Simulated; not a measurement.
Write the native input for the program that does the following.

```yaml
Task: band structure
Functional: r2SCAN
Potentials_or_basis: all-electron LAPW, scalar-relativistic
Cutoff: 254 eV (chosen from the basis error)
Basis_error_allowed: 0.002 eV/atom
k_mesh: 10 × 10 × 10
Occupations: fermi-dirac, width 0.05 eV
Spin: no spin polarisation
```

Li2O:

```
O Li
1.0
     0.00000    2.32685    2.32685
     2.32685    0.00000    2.32685
     2.32685    2.32685    0.00000
O Li
1 2
Cartesian
  0.0000 0.0000 0.0000
  1.1634 1.1634 1.1634
  3.4903 3.4903 3.4903
```

The cell comes from a database or a generator and needn't be the stable form of this composition.

These files were run (other wordings do the same):

input.yaml

```yaml
crystal:
  lattice:
    - [0.0, 2.3268543819, 2.3268543819]
    - [2.3268543819, 0.0, 2.3268543819]
    - [2.3268543819, 2.3268543819, 0.0]
  atoms:
    - { symbol: O, position: [0.0, 0.0, 0.0] }
    - { symbol: Li, position: [0.25, 0.25, 0.25] }
    - { symbol: Li, position: [0.75, 0.75, 0.75] }
kpoints:
  mp_grid: { grid: [10, 10, 10] }
  band_path:
    path:
      - [0.0, 0.0, 0.0]
      - [0.5, 0.0, 0.5]
      - [0.5, 0.25, 0.75]
      - [0.375, 0.375, 0.75]
      - [0.0, 0.0, 0.0]
      - [0.5, 0.5, 0.5]
      - [0.625, 0.25, 0.625]
      - [0.5, 0.25, 0.75]
    npoints: 8
scf:
  occupations: { method: fermi_dirac, width: 0.05 }
hamiltonian:
  xc: r2scan
  pseudopotentials: { kind: all_electron, lapw: { basis_error: 0.002 } }
output:
  forces: true
  stress: true
  eigenvalues: true
```

Potentials or basis: all-electron LAPW, scalar-relativistic.

Run with:

```console
$ dft run input.yaml --threads 2 --pin off --max-ram 6144MiB --backend cpu --events-out ev --progress --plain --runs-dir out
```

Results of the run:

| Property | Result |
| --- | --- |
| Pressure | -4.1 GPa |
| Band gap on the k mesh | 5.66 eV, indirect (least direct gap 5.80 eV) |
| Band gap along the path | 5.66 eV, indirect (least direct gap 5.80 eV) |

Run time: 3.6 s on 2 threads of Arm Neoverse V1 (shared host), peak memory 0.27 GiB.
